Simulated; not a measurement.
Input and command of a calculation (plane waves; scalar-relativistic PAW potentials unless the input names others):

```yaml
crystal:
  lattice:
    - [3.7712226032, 0.0, 0.0]
    - [0.0, 3.7712226032, 0.0]
    - [0.0, 0.0, 3.7712226032]
  atoms:
    - { symbol: K, position: [0.0, 0.0, 0.0] }
    - { symbol: Cl, position: [0.5, 0.5, 0.5] }
basis:
  ecutwfc: 500
kpoints:
  mp_grid: { grid: [6, 6, 6] }
hamiltonian:
  xc: r2scan
  hubbard: { sites: [{ species: Cl, l: f, u_eff: 30.0 }] }
scf:
  occupations: { method: gaussian, width: 0.02 }
  max_iter: 100
output:
  forces: true
  eigenvalues: true
  stress: true
```

```bash
dft run input.yaml --threads 1 --pin off --max-ram 3072MiB --backend cpu --events-out ev --progress --plain --runs-dir out
```

Question: Will this input run?

Answer: The program refuses it, because of a U on a shell that isn't there (hamiltonian.hubbard: not typed → {"sites": [{"species": "Cl", "l": "f", "u_eff": 30.0}]}). Without that key it is accepted.

Abridged log:
```
Error: inconsistent input (hamiltonian.hubbard.sites[].l, hamiltonian.hubbard.sites[].shell): the file of Cl doesn't list 4f, and it can't be added: PBE doesn't bind the shell 4f of the free atom, whose level lies at +1.14 eV. Type an atom or ion with it (hamiltonian.pseudopotentials.projection_atoms), take another file or name another shell
```